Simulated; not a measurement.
Input, command and steps of a relaxation.

```yaml
crystal:
  lattice:
    - [-5.788424353, -5.788424353, 5.788424353]
    - [-5.788424353, 5.788424353, -5.788424353]
    - [5.788424353, -5.788424353, -5.788424353]
  atoms:
    - { symbol: Si, position: [0.5, 0.5, 0.5] }
    - { symbol: Si, position: [0.0, 0.5, 0.5] }
    - { symbol: Si, position: [0.5, 0.0, 0.5], spin: 1.0 }
    - { symbol: Si, position: [0.0, 0.0, 0.5] }
    - { symbol: Si, position: [0.5, 0.5, 0.0] }
    - { symbol: Si, position: [0.0, 0.5, 0.0] }
    - { symbol: Si, position: [0.5, 0.0, 0.0] }
    - { symbol: Si, position: [0.0, 0.0, 0.0] }
    - { symbol: F, position: [0.0, 0.1573015012, 0.5] }
    - { symbol: F, position: [0.5, 0.6573015012, 0.5] }
    - { symbol: F, position: [0.0, 0.6573015012, 0.5] }
    - { symbol: F, position: [0.5, 0.1573015012, 0.0] }
    - { symbol: F, position: [0.0, 0.1573015012, 0.0] }
    - { symbol: F, position: [0.5, 0.6573015012, 0.0] }
    - { symbol: F, position: [0.0, 0.6573015012, 0.0] }
    - { symbol: F, position: [0.3426984988, 0.3426984988, 0.3426984988] }
    - { symbol: F, position: [0.8426984988, 0.3426984988, 0.3426984988] }
    - { symbol: F, position: [0.3426984988, 0.8426984988, 0.3426984988] }
    - { symbol: F, position: [0.8426984988, 0.8426984988, 0.3426984988] }
    - { symbol: F, position: [0.3426984988, 0.3426984988, 0.8426984988] }
    - { symbol: F, position: [0.8426984988, 0.3426984988, 0.8426984988] }
    - { symbol: F, position: [0.3426984988, 0.8426984988, 0.8426984988] }
    - { symbol: F, position: [0.8426984988, 0.8426984988, 0.8426984988] }
    - { symbol: F, position: [0.1573015012, 0.5, 0.5] }
    - { symbol: F, position: [0.6573015012, 0.5, 0.5] }
    - { symbol: F, position: [0.1573015012, 0.0, 0.5] }
    - { symbol: F, position: [0.6573015012, 0.0, 0.5] }
    - { symbol: F, position: [0.1573015012, 0.5, 0.0] }
    - { symbol: F, position: [0.6573015012, 0.5, 0.0] }
    - { symbol: F, position: [0.1573015012, 0.0, 0.0] }
    - { symbol: F, position: [0.6573015012, 0.0, 0.0] }
    - { symbol: F, position: [0.5, 0.5, 0.1573015012] }
    - { symbol: F, position: [0.0, 0.5, 0.1573015012] }
    - { symbol: F, position: [0.5, 0.0, 0.1573015012] }
    - { symbol: F, position: [0.0, 0.0, 0.1573015012] }
    - { symbol: F, position: [0.5, 0.5, 0.6573015012] }
    - { symbol: F, position: [0.0, 0.5, 0.6573015012] }
    - { symbol: F, position: [0.5, 0.0, 0.6573015012] }
    - { symbol: F, position: [0.0, 0.0, 0.6573015012] }
  host:
    lattice:
      - [-2.8942121765, 2.8942121765, 2.8942121765]
      - [2.8942121765, -2.8942121765, 2.8942121765]
      - [2.8942121765, 2.8942121765, -2.8942121765]
    atoms:
      - { symbol: Si, position: [0.0, 0.0, 0.0] }
      - { symbol: F, position: [0.0, 0.6853969975, 0.0] }
      - { symbol: F, position: [0.3146030025, 0.3146030025, 0.3146030025] }
      - { symbol: F, position: [0.0, 0.0, 0.6853969975] }
      - { symbol: F, position: [0.6853969975, 0.0, 0.0] }
basis:
  ecutwfc: 420
  xc_grid: 2
kpoints:
  mp_grid: { grid: [2, 2, 2], shift: [0.5, 0.5, 0.5] }
hamiltonian:
  xc: pbe
scf:
  occupations: { method: gaussian, width: 0.01 }
output:
  forces: true
  stress: false
  eigenvalues: true
  populations: true
  charged_corrections:
    defect_position: [0.5, 0.1573015, 0.5]
    epsilon: [[2.0026, 0.0, 0.0], [0.0, 2.0026, 0.0], [0.0, 0.0, 2.0026]]
magnetization:
  spin_polarized: true
relax:
  adjacent_minimum: "off"
  f_tol: 0.025
  max_steps: 45
```

```bash
dft run input.yaml --threads 4 --pin off --max-ram 6144MiB --backend cpu --events-out ev --progress --plain --runs-dir out
```

The calculation used DFT PBE, scalar-relativistic, plane waves, PAW.

The cell holds a point defect: F vacancy (site c), neutral.

Of 5 frames 5 are shown, positions in Å and forces in eV/Å; the SCF threshold varies from step to step.

```xyz
39
Lattice="-5.7884 -5.7884 5.7884 -5.7884 5.7884 -5.7884 5.7884 -5.7884 -5.7884" Properties=species:S:1:pos:R:3:forces:R:3 pbc="T T T" step=1 free_energy_over_end_meV_per_atom=1.03
Si   -2.8942   -2.8942   -2.8942   -0.1248    0.1248   -0.1248
Si    0.0000    0.0000   -5.7884   -0.0304   -0.0015    0.0015
Si    0.0000   -5.7884    0.0000   -0.6821    0.6821   -0.6821
Si    2.8942   -2.8942   -2.8942    0.0314    0.0116   -0.0116
Si   -5.7884    0.0000    0.0000    0.0015   -0.0015   -0.0304
Si   -2.8942    2.8942   -2.8942   -0.0116   -0.0314   -0.0116
Si   -2.8942   -2.8942    2.8942   -0.0116    0.0116    0.0314
Si    0.0000    0.0000    0.0000    0.0015    0.0304    0.0015
F     1.9837   -1.9837   -3.8047   -0.0135    0.0007   -0.0007
F    -3.8047   -1.9837   -3.8047    0.0316   -0.0316    0.0316
F    -0.9105    0.9105   -6.6990    0.0101   -0.0014    0.0014
F    -3.8047   -1.9837    1.9837   -0.0007    0.0007   -0.0135
F    -0.9105    0.9105   -0.9105    0.0014   -0.0101    0.0014
F    -6.6990    0.9105   -0.9105    0.0014   -0.0014    0.0101
F    -3.8047    3.8047   -3.8047   -0.0007    0.0135   -0.0007
F    -1.9837   -1.9837   -1.9837    0.0298   -0.0391    0.0298
F    -4.8779   -4.8779    0.9105    0.0073    0.0029   -0.0029
F    -4.8779    0.9105   -4.8779    0.4949    0.2955    0.4949
F    -7.7721   -1.9837   -1.9837   -0.0019   -0.0015    0.0065
F     0.9105   -4.8779   -4.8779   -0.0029    0.0029    0.0073
F    -1.9837   -7.7721   -1.9837   -0.0039    0.0155   -0.0039
F    -1.9837   -1.9837   -7.7721    0.0065   -0.0015   -0.0019
F    -4.8779   -4.8779   -4.8779    0.0045   -0.0030    0.0045
F    -0.9105   -0.9105   -4.8779    0.0030   -0.0045    0.0045
F    -3.8047   -3.8047   -1.9837    0.0391   -0.0298    0.0298
F     1.9837   -3.8047   -1.9837   -0.0155    0.0039   -0.0039
F    -0.9105   -6.6990    0.9105   -0.2955   -0.4949    0.4949
F    -3.8047    1.9837   -1.9837    0.0015    0.0019    0.0065
F    -6.6990   -0.9105    0.9105   -0.0029    0.0029    0.0073
F    -0.9105   -0.9105    0.9105   -0.0029   -0.0073   -0.0029
F    -3.8047   -3.8047    3.8047    0.0015   -0.0065   -0.0019
F    -4.8779   -0.9105   -0.9105    0.0045   -0.0045    0.0030
F    -1.9837    1.9837   -3.8047    0.0065    0.0019    0.0015
F    -1.9837   -3.8047    1.9837   -0.0039    0.0039   -0.0155
F     0.9105   -0.9105   -0.9105   -0.0029   -0.0073   -0.0029
F    -1.9837   -3.8047   -3.8047    0.0298   -0.0298    0.0391
F     0.9105   -0.9105   -6.6990    0.0073    0.0029   -0.0029
F     0.9105   -6.6990   -0.9105    0.4949   -0.4949   -0.2955
F     3.8047   -3.8047   -3.8047   -0.0019   -0.0065    0.0015
39
Lattice="-5.7884 -5.7884 5.7884 -5.7884 5.7884 -5.7884 5.7884 -5.7884 -5.7884" Properties=species:S:1:pos:R:3:forces:R:3 pbc="T T T" step=2 free_energy_over_end_meV_per_atom=0.40
Si   -2.8845   -2.9039   -2.8845   -0.1074    0.1074   -0.1074
Si   -0.0059   -0.0028   -5.7857   -0.0254   -0.0005    0.0005
Si    0.0199   -5.8083    0.0199   -0.4045    0.4045   -0.4045
Si    2.8917   -2.8783   -2.9101    0.0365    0.0124   -0.0124
Si   -5.7857   -0.0028   -0.0059    0.0005   -0.0005   -0.0254
Si   -2.9101    2.8967   -2.9101   -0.0124   -0.0365   -0.0124
Si   -2.9101   -2.8783    2.8917   -0.0124    0.0124    0.0365
Si    0.0028    0.0059    0.0028    0.0005    0.0254    0.0005
F     1.9915   -1.9626   -3.8259   -0.0118   -0.0016    0.0016
F    -3.7947   -1.9937   -3.7947    0.0350   -0.0350    0.0350
F    -0.9194    0.9062   -6.6947    0.0077    0.0004   -0.0004
F    -3.8259   -1.9626    1.9915    0.0016   -0.0016   -0.0118
F    -0.9062    0.9194   -0.9062   -0.0004   -0.0077   -0.0004
F    -6.6947    0.9062   -0.9194   -0.0004    0.0004    0.0077
F    -3.8259    3.7969   -3.8259    0.0016    0.0118    0.0016
F    -1.9725   -1.9962   -1.9725    0.0256   -0.0283    0.0256
F    -4.8835   -4.8789    0.9112    0.0045    0.0046   -0.0015
F    -4.8448    0.8779   -4.8448    0.3012    0.2001    0.3012
F    -7.7748   -1.9735   -1.9936   -0.0064   -0.0067    0.0069
F     0.9112   -4.8789   -4.8835   -0.0015    0.0046    0.0045
F    -2.0053   -7.7580   -2.0053    0.0016    0.0156    0.0016
F    -1.9936   -1.9735   -7.7748    0.0069   -0.0067   -0.0064
F    -4.8733   -4.8757   -4.8733    0.0034   -0.0033    0.0034
F    -0.9128   -0.9152   -4.8733    0.0033   -0.0034    0.0034
F    -3.7922   -3.8160   -1.9725    0.0283   -0.0256    0.0256
F     1.9696   -3.7831   -2.0053   -0.0156   -0.0016    0.0016
F    -0.8779   -6.7321    0.9437   -0.2001   -0.3012    0.3012
F    -3.8150    1.9864   -1.9936    0.0067    0.0064    0.0069
F    -6.6980   -0.9112    0.9050   -0.0046    0.0015    0.0045
F    -0.9095   -0.9050    0.9112   -0.0046   -0.0045   -0.0015
F    -3.8150   -3.7948    3.8020    0.0067   -0.0069   -0.0064
F    -4.8733   -0.9152   -0.9128    0.0034   -0.0034    0.0033
F    -1.9936    1.9864   -3.8150    0.0069    0.0064    0.0067
F    -2.0053   -3.7831    1.9696    0.0016   -0.0016   -0.0156
F     0.9112   -0.9050   -0.9095   -0.0015   -0.0045   -0.0046
F    -1.9725   -3.8160   -3.7922    0.0256   -0.0256    0.0283
F     0.9050   -0.9112   -6.6980    0.0045    0.0015   -0.0046
F     0.9437   -6.7321   -0.8779    0.3012   -0.3012   -0.2001
F     3.8020   -3.7948   -3.8150   -0.0064   -0.0069    0.0067
39
Lattice="-5.7884 -5.7884 5.7884 -5.7884 5.7884 -5.7884 5.7884 -5.7884 -5.7884" Properties=species:S:1:pos:R:3:forces:R:3 pbc="T T T" step=3 free_energy_over_end_meV_per_atom=0.06
Si   -2.8516   -2.9368   -2.8516   -0.0380    0.0380   -0.0380
Si   -0.0341    0.0088   -5.7972    0.0079   -0.0084    0.0084
Si   -0.0039   -5.7845   -0.0039    0.0755   -0.0755    0.0755
Si    2.8735   -2.8988   -2.8897   -0.0041    0.0177   -0.0177
Si   -5.7972    0.0088   -0.0341    0.0084   -0.0084    0.0079
Si   -2.8897    2.9149   -2.8897   -0.0177    0.0041   -0.0177
Si   -2.8897   -2.8988    2.8735   -0.0177    0.0177   -0.0041
Si   -0.0088    0.0341   -0.0088    0.0084   -0.0079    0.0084
F     2.0017   -1.9688   -3.8196    0.0091   -0.0170    0.0170
F    -3.7602   -2.0282   -3.7602    0.0016   -0.0016    0.0016
F    -0.9563    0.9132   -6.7016   -0.0027    0.0004   -0.0004
F    -3.8196   -1.9688    2.0017    0.0170   -0.0170    0.0091
F    -0.9132    0.9563   -0.9132   -0.0004    0.0027   -0.0004
F    -6.7016    0.9132   -0.9563   -0.0004    0.0004   -0.0027
F    -3.8196    3.7868   -3.8196    0.0170   -0.0091    0.0170
F    -1.9361   -2.0350   -1.9361    0.0087   -0.0108    0.0087
F    -4.9109   -4.8621    0.8941   -0.0032   -0.0064   -0.0024
F    -4.8472    0.8861   -4.8472   -0.0357   -0.0123   -0.0357
F    -7.7942   -2.0096   -1.9570   -0.0067   -0.0026   -0.0044
F     0.8941   -4.8621   -4.9109   -0.0024   -0.0064   -0.0032
F    -2.0004   -7.7084   -2.0004   -0.0104   -0.0001   -0.0104
F    -1.9570   -2.0096   -7.7942   -0.0044   -0.0026   -0.0067
F    -4.8794   -4.8583   -4.8794   -0.0012   -0.0054   -0.0012
F    -0.9302   -0.9090   -4.8794    0.0054    0.0012   -0.0012
F    -3.7534   -3.8523   -1.9361    0.0108   -0.0087    0.0087
F     1.9199   -3.7881   -2.0004    0.0001    0.0104   -0.0104
F    -0.8861   -6.7296    0.9412    0.0123    0.0357   -0.0357
F    -3.7789    2.0058   -1.9570    0.0026    0.0067   -0.0044
F    -6.7147   -0.8941    0.8775    0.0064    0.0024   -0.0032
F    -0.9263   -0.8775    0.8941    0.0064    0.0032   -0.0024
F    -3.7789   -3.8315    3.7826    0.0026    0.0044   -0.0067
F    -4.8794   -0.9090   -0.9302   -0.0012    0.0012    0.0054
F    -1.9570    2.0058   -3.7789   -0.0044    0.0067    0.0026
F    -2.0004   -3.7881    1.9199   -0.0104    0.0104    0.0001
F     0.8941   -0.8775   -0.9263   -0.0024    0.0032    0.0064
F    -1.9361   -3.8523   -3.7534    0.0087   -0.0087    0.0108
F     0.8775   -0.8941   -6.7147   -0.0032    0.0024    0.0064
F     0.9412   -6.7296   -0.8861   -0.0357    0.0357    0.0123
F     3.7826   -3.8315   -3.7789   -0.0067    0.0044    0.0026
39
Lattice="-5.7884 -5.7884 5.7884 -5.7884 5.7884 -5.7884 5.7884 -5.7884 -5.7884" Properties=species:S:1:pos:R:3:forces:R:3 pbc="T T T" step=4 free_energy_over_end_meV_per_atom=0.01
Si   -2.8641   -2.9243   -2.8641   -0.0018    0.0018   -0.0018
Si   -0.0293   -0.0078   -5.7806    0.0030    0.0048   -0.0048
Si    0.0295   -5.8179    0.0295    0.0360   -0.0360    0.0360
Si    2.8579   -2.8807   -2.9077    0.0076    0.0002   -0.0002
Si   -5.7806   -0.0078   -0.0293   -0.0048    0.0048    0.0030
Si   -2.9077    2.9306   -2.9077   -0.0002   -0.0076   -0.0002
Si   -2.9077   -2.8807    2.8579   -0.0002    0.0002    0.0076
Si    0.0078    0.0293    0.0078   -0.0048   -0.0030   -0.0048
F     1.9908   -1.9491   -3.8393   -0.0031   -0.0005    0.0005
F    -3.7725   -2.0160   -3.7725   -0.0052    0.0052   -0.0052
F    -0.9548    0.8951   -6.6835    0.0001   -0.0018    0.0018
F    -3.8393   -1.9491    1.9908    0.0005   -0.0005   -0.0031
F    -0.8951    0.9548   -0.8951    0.0018   -0.0001    0.0018
F    -6.6835    0.8951   -0.9548    0.0018   -0.0018    0.0001
F    -3.8393    3.7977   -3.8393    0.0005    0.0031    0.0005
F    -1.9478   -2.0238   -1.9478    0.0026   -0.0068    0.0026
F    -4.9062   -4.8772    0.9090   -0.0029    0.0012   -0.0012
F    -4.8156    0.8551   -4.8156   -0.0218   -0.0058   -0.0218
F    -7.8103   -1.9941   -1.9725   -0.0007   -0.0042    0.0016
F     0.9090   -4.8772   -4.9062   -0.0012    0.0012   -0.0029
F    -2.0211   -7.6879   -2.0211   -0.0013    0.0004   -0.0013
F    -1.9725   -1.9941   -7.8103    0.0016   -0.0042   -0.0007
F    -4.8612   -4.8666   -4.8612    0.0008    0.0036    0.0008
F    -0.9219   -0.9272   -4.8612   -0.0036   -0.0008    0.0008
F    -3.7646   -3.8406   -1.9478    0.0068   -0.0026    0.0026
F     1.8995   -3.7673   -2.0211   -0.0004    0.0013   -0.0013
F    -0.8551   -6.7613    0.9728    0.0058    0.0218   -0.0218
F    -3.7943    2.0218   -1.9725    0.0042    0.0007    0.0016
F    -6.6997   -0.9090    0.8822   -0.0012    0.0012   -0.0029
F    -0.9113   -0.8822    0.9090   -0.0012    0.0029   -0.0012
F    -3.7943   -3.8159    3.7666    0.0042   -0.0016   -0.0007
F    -4.8612   -0.9272   -0.9219    0.0008   -0.0008   -0.0036
F    -1.9725    2.0218   -3.7943    0.0016    0.0007    0.0042
F    -2.0211   -3.7673    1.8995   -0.0013    0.0013   -0.0004
F     0.9090   -0.8822   -0.9113   -0.0012    0.0029   -0.0012
F    -1.9478   -3.8406   -3.7646    0.0026   -0.0026    0.0068
F     0.8822   -0.9090   -6.6997   -0.0029    0.0012   -0.0012
F     0.9728   -6.7613   -0.8551   -0.0218    0.0218    0.0058
F     3.7666   -3.8159   -3.7943   -0.0007   -0.0016    0.0042
39
Lattice="-5.7884 -5.7884 5.7884 -5.7884 5.7884 -5.7884 5.7884 -5.7884 -5.7884" Properties=species:S:1:pos:R:3:forces:R:3 pbc="T T T" step=5 free_energy_over_end_meV_per_atom=0.00
Si   -2.8586   -2.9298   -2.8586   -0.0060    0.0060   -0.0060
Si   -0.0377   -0.0026   -5.7858    0.0050    0.0004   -0.0004
Si    0.0325   -5.8210    0.0325    0.0021   -0.0021    0.0021
Si    2.8620   -2.8846   -2.9038    0.0026    0.0023   -0.0023
Si   -5.7858   -0.0026   -0.0377   -0.0004    0.0004    0.0050
Si   -2.9038    2.9264   -2.9038   -0.0023   -0.0026   -0.0023
Si   -2.9038   -2.8846    2.8620   -0.0023    0.0023    0.0026
Si    0.0026    0.0377    0.0026   -0.0004   -0.0050   -0.0004
F     1.9980   -1.9515   -3.8369   -0.0026   -0.0002    0.0002
F    -3.7671   -2.0213   -3.7671    0.0009   -0.0009    0.0009
F    -0.9645    0.8995   -6.6880   -0.0020    0.0005   -0.0005
F    -3.8369   -1.9515    1.9980    0.0002   -0.0002   -0.0026
F    -0.8995    0.9645   -0.8995   -0.0005    0.0020   -0.0005
F    -6.6880    0.8995   -0.9645   -0.0005    0.0005   -0.0020
F    -3.8369    3.7905   -3.8369    0.0002    0.0026    0.0002
F    -1.9422   -2.0296   -1.9422    0.0016   -0.0037    0.0016
F    -4.9147   -4.8713    0.9031   -0.0014   -0.0001    0.0000
F    -4.8141    0.8539   -4.8141   -0.0019   -0.0013   -0.0019
F    -7.8063   -1.9997   -1.9669    0.0001   -0.0009    0.0018
F     0.9031   -4.8713   -4.9147    0.0000   -0.0001   -0.0014
F    -2.0190   -7.6889   -2.0190    0.0002    0.0026    0.0002
F    -1.9669   -1.9997   -7.8063    0.0018   -0.0009    0.0001
F    -4.8658   -4.8593   -4.8658    0.0008    0.0010    0.0008
F    -0.9291   -0.9226   -4.8658   -0.0010   -0.0008    0.0008
F    -3.7588   -3.8462   -1.9422    0.0037   -0.0016    0.0016
F     1.9005   -3.7694   -2.0190   -0.0026   -0.0002    0.0002
F    -0.8539   -6.7627    0.9743    0.0013    0.0019   -0.0019
F    -3.7887    2.0179   -1.9669    0.0009   -0.0001    0.0018
F    -6.7056   -0.9031    0.8737    0.0001    0.0000   -0.0014
F    -0.9171   -0.8737    0.9031    0.0001    0.0014    0.0000
F    -3.7887   -3.8215    3.7706    0.0009   -0.0018    0.0001
F    -4.8658   -0.9226   -0.9291    0.0008   -0.0008   -0.0010
F    -1.9669    2.0179   -3.7887    0.0018   -0.0001    0.0009
F    -2.0190   -3.7694    1.9005    0.0002   -0.0002   -0.0026
F     0.9031   -0.8737   -0.9171    0.0000    0.0014    0.0001
F    -1.9422   -3.8462   -3.7588    0.0016   -0.0016    0.0037
F     0.8737   -0.9031   -6.7056   -0.0014    0.0000    0.0001
F     0.9743   -6.7627   -0.8539   -0.0019    0.0019    0.0013
F     3.7706   -3.8215   -3.7887    0.0001   -0.0018    0.0009
```

Wall-clock times: PBE single point (40 atoms), 7.3 s on 4 threads of Intel Xeon Platinum 8488C (Sapphire Rapids); PBE relaxation (39 atoms), 74 s on 4 threads (processor not recorded). This isn't a like-for-like benchmark. Some machines were shared with other jobs. The program was a development build.
